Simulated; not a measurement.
# Ta2C (P-3m1): equation of state

Aim: energy against volume of Ta2C in PBEsol, for its equilibrium volume and stiffness.

Program: an electronic-structure code. These are calculated values, not measurements. Logs are shortened: lines on timing, memory, paths and dates and some standing lists are left out, and cuts for length are marked.

## (1) The structure

Symmetry: P-3m1, No. 164, trigonal system. The conventional cell has a = 3.106 Å, b = 3.106 Å, c = 4.946 Å, α = 90.00°, β = 90.00°, γ = 120.00°. Around Ta (site symmetry 3m) lie 3 C at 2.18 Å. Around C (site symmetry -3m) lie 6 Ta at 2.18 Å.

## (2) Equation of state, PBEsol

Potentials or basis: all-electron LAPW, scalar-relativistic.

This step only gathers the single runs of the series.

What came out:

```yaml
Equilibrium_volume: 13.62 Å³/atom
Bulk_modulus_at_fixed_shape_and_positions: 288 GPa
Pressure_derivative_of_the_bulk_modulus: 4.1
```

Energy against volume, from the lowest point:
```csv
volume (Å³/atom),energy (meV/atom)
12.948,31.50
13.223,9.94
13.499,0.00
13.774,0.56
14.050,10.59
14.325,29.15
14.601,55.41
```

Caveat: the cell was scaled at fixed shape and fractional positions, which overstates the stiffness of a crystal with free parameters, most of all of layers and chains.

Time and hardware: the PBEsol equation of state behind this (3 atoms in its input) needed 4.5 min on 2 threads of Arm Neoverse V1. The host was shared with other jobs. The program was a development build.
